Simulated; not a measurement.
**Hf15TaO32: course of a relaxation**

The calculation used DFT PBE, scalar-relativistic, plane waves, PAW. (420 eV cutoff, 2×2×2 k-mesh, shifted by half a step, Gaussian smearing of 0.01 eV, no spin polarisation)

What was changed: Ta on a Hf site (Wyckoff letter a), charge +1, atoms relaxed at the host's cell.

Spin–orbit coupling is left out, which can shift energies with elements as heavy as these.

In a supercell of 48 atoms the defect feels its periodic images.

Spin polarisation was left out.

Command:

```bash
dft run input.yaml --threads 4 --pin off --max-ram 10240MiB --backend cpu --events-out ev --progress --plain --runs-dir out
```

Input:

```yaml
crystal:
  lattice:
    - [5.2938029111, -5.0692310538, -5.1009634478]
    - [-5.2938029111, -5.0692310538, 5.1009634478]
    - [-5.2938029111, 5.0692310538, -5.1009634478]
  atoms:
    - { symbol: Ta, position: [0.7454861579, 0.346297393, 0.3603031117] }
    - { symbol: Hf, position: [0.2459483051, 0.3498916888, 0.8627093419] }
    - { symbol: Hf, position: [0.2470845391, 0.8501931232, 0.364154134] }
    - { symbol: Hf, position: [0.7466100308, 0.8507865671, 0.8638366192] }
    - { symbol: Hf, position: [0.4975418782, 0.1343331508, 0.8981934656] }
    - { symbol: Hf, position: [0.9970862951, 0.1329835194, 0.3961276477] }
    - { symbol: Hf, position: [0.9973272597, 0.6336403288, 0.8964579652] }
    - { symbol: Hf, position: [0.497802866, 0.6336538119, 0.3966548977] }
    - { symbol: Hf, position: [0.5118743458, 0.8653435375, 0.1121582824] }
    - { symbol: Hf, position: [0.0132860424, 0.8650681278, 0.6144795048] }
    - { symbol: Hf, position: [0.013937771, 0.3671704841, 0.1144683094] }
    - { symbol: Hf, position: [0.5139204997, 0.3673616122, 0.6128807082] }
    - { symbol: Hf, position: [0.2625692407, 0.648898811, 0.6457612676] }
    - { symbol: Hf, position: [0.7628600628, 0.6489729091, 0.1469168311] }
    - { symbol: Hf, position: [0.763430093, 0.151324048, 0.6464636619] }
    - { symbol: Hf, position: [0.2641956603, 0.1499637262, 0.1469552187] }
    - { symbol: O, position: [0.7737404973, 0.2800885963, 0.1297047013] }
    - { symbol: O, position: [0.2731595406, 0.2847755753, 0.6237056837] }
    - { symbol: O, position: [0.2737204712, 0.7820175374, 0.1261945997] }
    - { symbol: O, position: [0.7749613091, 0.7844282041, 0.6271366557] }
    - { symbol: O, position: [0.5236693792, 0.4001051721, 0.9876750085] }
    - { symbol: O, position: [0.0197001006, 0.3995277239, 0.4853997148] }
    - { symbol: O, position: [0.025353396, 0.8999282575, 0.9917084499] }
    - { symbol: O, position: [0.525727609, 0.9002482339, 0.491138773] }
    - { symbol: O, position: [0.5244655381, 0.903297223, 0.8897903606] }
    - { symbol: O, position: [0.0223728959, 0.9014865645, 0.3907598477] }
    - { symbol: O, position: [0.0226896247, 0.4038599745, 0.8901868359] }
    - { symbol: O, position: [0.5260702882, 0.4044020473, 0.3889821095] }
    - { symbol: O, position: [0.2753815374, 0.8841613067, 0.6208593704] }
    - { symbol: O, position: [0.774275215, 0.8833600189, 0.1207989318] }
    - { symbol: O, position: [0.7758751424, 0.3870327581, 0.6175207636] }
    - { symbol: O, position: [0.2729543756, 0.3835074678, 0.1195049361] }
    - { symbol: O, position: [0.2371833769, 0.0971822166, 0.870425573] }
    - { symbol: O, position: [0.7362814125, 0.0996591797, 0.3688241597] }
    - { symbol: O, position: [0.7374183162, 0.5968756845, 0.8701263817] }
    - { symbol: O, position: [0.2378849834, 0.5968475089, 0.3701694737] }
    - { symbol: O, position: [0.4858094803, 0.1118957211, 0.1394508559] }
    - { symbol: O, position: [0.9853827815, 0.1165272829, 0.6393813472] }
    - { symbol: O, position: [0.9847864043, 0.6140284905, 0.1414047969] }
    - { symbol: O, position: [0.4863661697, 0.615583893, 0.6396809698] }
    - { symbol: O, position: [0.3410161918, 0.6008492564, 0.8750456431] }
    - { symbol: O, position: [0.8393659503, 0.5964229554, 0.3793779104] }
    - { symbol: O, position: [0.841545257, 0.1022979969, 0.8764540019] }
    - { symbol: O, position: [0.3414350903, 0.1011108981, 0.3760132832] }
    - { symbol: O, position: [0.0962008865, 0.7195198071, 0.7444859957] }
    - { symbol: O, position: [0.5924906739, 0.7171785842, 0.2414931175] }
    - { symbol: O, position: [0.5938515788, 0.2186167881, 0.7419892274] }
    - { symbol: O, position: [0.0939034797, 0.2172942366, 0.2420895543] }
  host:
    lattice:
      - [5.2938029111, 0.0, 0.0]
      - [0.0, 5.0692310538, 0.0]
      - [0.0, 0.0, 5.1009634478]
    atoms:
      - { symbol: Hf, position: [0.0326151407, 0.2662882067, 0.2399856288] }
      - { symbol: Hf, position: [0.4673848593, 0.2662882067, 0.7399856288] }
      - { symbol: Hf, position: [0.5326151407, 0.7337117933, 0.2399856288] }
      - { symbol: Hf, position: [0.9673848593, 0.7337117933, 0.7399856288] }
      - { symbol: O, position: [0.3653937409, 0.0675958039, 0.3831527426] }
      - { symbol: O, position: [0.1346062591, 0.0675958039, 0.8831527426] }
      - { symbol: O, position: [0.7291834876, 0.4628122413, 0.4898616287] }
      - { symbol: O, position: [0.7708165124, 0.4628122413, 0.9898616287] }
      - { symbol: O, position: [0.2708165124, 0.5371877587, 0.9898616287] }
      - { symbol: O, position: [0.2291834876, 0.5371877587, 0.4898616287] }
      - { symbol: O, position: [0.8653937409, 0.9324041961, 0.3831527426] }
      - { symbol: O, position: [0.6346062591, 0.9324041961, 0.8831527426] }
total_charge: 1
basis:
  ecutwfc: 420
  xc_grid: 2
kpoints:
  mp_grid: { grid: [2, 2, 2], shift: [0.5, 0.5, 0.5] }
hamiltonian:
  xc: pbe
scf:
  occupations: { method: gaussian, width: 0.01 }
output:
  forces: true
  stress: false
  eigenvalues: true
  charged_corrections:
    defect_position: [0.74686308, 0.35054833, 0.36369962]
    epsilon: [[21.1335, 0.0, 0.0], [0.0, 26.955, 0.0], [0.0, 0.0, 24.4134]]
  write_density: true
  write_potential: true
  elf: true
  volumetric_format: npy
relax:
  adjacent_minimum: "off"
  f_tol: 0.025
  max_steps: 45
```

F is the free energy.

Steps:

```tsv
step	F − F(1) (eV)	largest force component (eV/Å)
1	0.0000	1.347
2	-0.2700	0.575
3	-0.3358	0.195
4	-0.3403	0.597
5	-0.3621	0.028
6	-0.3621	0.028
7	-0.3626	0.005
```

Relaxed structure:

```cif
data_structure
_symmetry_space_group_name_H-M 'P 1'
_symmetry_Int_Tables_number 1
_cell_length_a 8.9298
_cell_length_b 8.9298
_cell_length_c 8.9298
_cell_angle_alpha 107.285
_cell_angle_beta 110.328
_cell_angle_gamma 110.823
_cell_volume 547.55
loop_
_atom_site_label
_atom_site_type_symbol
_atom_site_fract_x
_atom_site_fract_y
_atom_site_fract_z
_atom_site_occupancy
Ta1 Ta 0.74700 0.34973 0.36248 1
Hf1 Hf 0.24748 0.35096 0.86441 1
Hf2 Hf 0.24730 0.85061 0.36476 1
Hf3 Hf 0.74724 0.85092 0.86315 1
Hf4 Hf 0.49887 0.13397 0.89563 1
Hf5 Hf 0.99649 0.13017 0.39535 1
Hf6 Hf 0.00015 0.63554 0.89765 1
Hf7 Hf 0.49751 0.63378 0.39679 1
Hf8 Hf 0.51350 0.86373 0.11402 1
Hf9 Hf 0.01581 0.86924 0.61905 1
Hf10 Hf 0.01459 0.36807 0.11437 1
Hf11 Hf 0.51173 0.36679 0.61301 1
Hf12 Hf 0.26326 0.64980 0.64646 1
Hf13 Hf 0.76257 0.64792 0.14186 1
Hf14 Hf 0.76366 0.14869 0.64595 1
Hf15 Hf 0.26220 0.15006 0.14813 1
O1 O 0.77588 0.28337 0.13354 1
O2 O 0.27216 0.28555 0.62363 1
O3 O 0.27496 0.78750 0.12564 1
O4 O 0.77505 0.78483 0.62472 1
O5 O 0.52459 0.39818 0.98853 1
O6 O 0.01364 0.39881 0.48497 1
O7 O 0.02432 0.90000 0.98970 1
O8 O 0.52465 0.89899 0.48834 1
O9 O 0.52160 0.90387 0.89253 1
O10 O 0.01765 0.89750 0.39113 1
O11 O 0.02203 0.40455 0.88955 1
O12 O 0.52913 0.40497 0.39080 1
O13 O 0.27546 0.88424 0.62060 1
O14 O 0.77412 0.88119 0.11817 1
O15 O 0.77230 0.37951 0.60848 1
O16 O 0.27252 0.38309 0.12017 1
O17 O 0.23899 0.09533 0.87154 1
O18 O 0.73744 0.09798 0.36737 1
O19 O 0.73833 0.59494 0.86830 1
O20 O 0.23704 0.59651 0.37099 1
O21 O 0.49661 0.12979 0.15108 1
O22 O 0.98742 0.11762 0.64172 1
O23 O 0.98650 0.61583 0.14225 1
O24 O 0.48711 0.61708 0.64041 1
O25 O 0.34032 0.59995 0.87474 1
O26 O 0.83604 0.58697 0.37603 1
O27 O 0.83897 0.10214 0.87653 1
O28 O 0.33832 0.10134 0.37605 1
O29 O 0.09353 0.71701 0.74170 1
O30 O 0.59297 0.71459 0.23983 1
O31 O 0.59433 0.21897 0.74103 1
O32 O 0.09267 0.21782 0.24287 1
```

The run converged. The run took 2.6 min on 4 threads of Intel(R) Xeon(R) 6975P-C (Granite Rapids), on a shared host, peak memory 3.8 GiB.